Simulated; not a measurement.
Crystal: TiAu.

```xyz
4
Lattice="4.6151 0.0000 0.0000 0.0000 2.9552 0.0000 0.0000 0.0000 4.9475" Properties=species:S:1:pos:R:3 pbc="T T T"
Au    3.4613    1.4776    3.3440
Au    1.1538    1.4776    1.6035
Ti    3.4613    0.0000    0.8896
Ti    1.1538    0.0000    4.0579
```

The cell is a database's computed one.

Program: an electronic-structure code. Alike in all runs: task projected density of states; potentials or basis built-in PAW; no spin polarisation; cell as given; k mesh 4 × 5 × 3; smearing fermi-dirac 0.05 eV; the mesh is coarse, so values aren't converged.

Task: Order these runs on this cell by their pressure, lowest first.
A. level LDA; cutoff (eV) 420
B. level PBEsol; cutoff (eV) 420
C. level r2SCAN; cutoff (eV) 500

Result: A (-9.8 GPa), B (-5.5 GPa), C (-2.0 GPa).

Caveats: all runs use coarse meshes; the PAW data sets come from PBE, with cores solved anew for the run's functional, which leaves a small shift of forces and pressure; the density of states is complete only up to the lowest level of the last band computed.

Time and hardware: 3 timed runs behind this (inputs of 4 atoms) took 4.3 to 8.7 s of wall time each, on 2 threads of Intel Xeon Platinum 8259CL (Skylake/Cascade Lake). The hosts were shared, and the program was a development build.
